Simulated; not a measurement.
Crystal: Ti2C.

```
CELL_PARAMETERS angstrom
1.54070 0.88952 4.81377
-1.54070 0.88952 4.81377
0.00000 -1.77905 4.81377
ATOMIC_POSITIONS crystal
Ti 0.75450 0.75450 0.75450
Ti 0.24550 0.24550 0.24550
C 0.50000 0.50000 0.50000
```

The cell comes from a database or a generator and needn't be the stable form of this composition.

```yaml
Program: an electronic-structure code
Task: single point
Functional: PBE
Potentials_or_basis: built-in PAW
Cutoff: "420 eV (not typed: the program's choice for these potentials)"
k_mesh: 10 × 10 × 10
Occupations: fermi-dirac, width 0.05 eV
Spin: no spin polarisation
```

On this cell: pressure 0.6 GPa; largest force 0.014 eV/Å; band gap on the k mesh none (metal or under the smearing width).

The same run follows on a disturbed copy (atoms moved at random, drawn with an rms of 0.05 Å):

```
CELL_PARAMETERS angstrom
1.54070 0.88952 4.81377
-1.54070 0.88952 4.81377
0.00000 -1.77905 4.81377
ATOMIC_POSITIONS crystal
Ti 0.75055 0.74641 0.76767
Ti 0.26102 0.24911 0.22801
C 0.50743 0.50299 0.49578
```

What changes?

The energy (extrapolated to zero smearing) moves by +8.3 meV/atom; pressure 0.8 GPa; largest force 0.585 eV/Å; band gap on the k mesh none (metal or under the smearing width).

Forces in eV/Å, atoms in the order of the input:
```
Ti   0.028  0.575  0.104
Ti  -0.114 -0.441  0.151
C    0.086 -0.134 -0.255
```

Stress tensor (GPa, compression positive):
```
-0.78 -0.19 -0.53
-0.19  1.94 -3.62
-0.53 -3.62  1.09
```

Run times: of two timed runs behind this (PBE single point; inputs of 3 atoms), the shorter took 1.9 s of wall time and the longer 13 s, on 2 threads of Arm Neoverse V2. Launch command: `dft run input.yaml --threads 2 --pin off --max-ram 5120MiB --backend cpu --events-out ev --progress --plain --runs-dir out`. The hosts were shared, so the times are rough. The program was a development build.
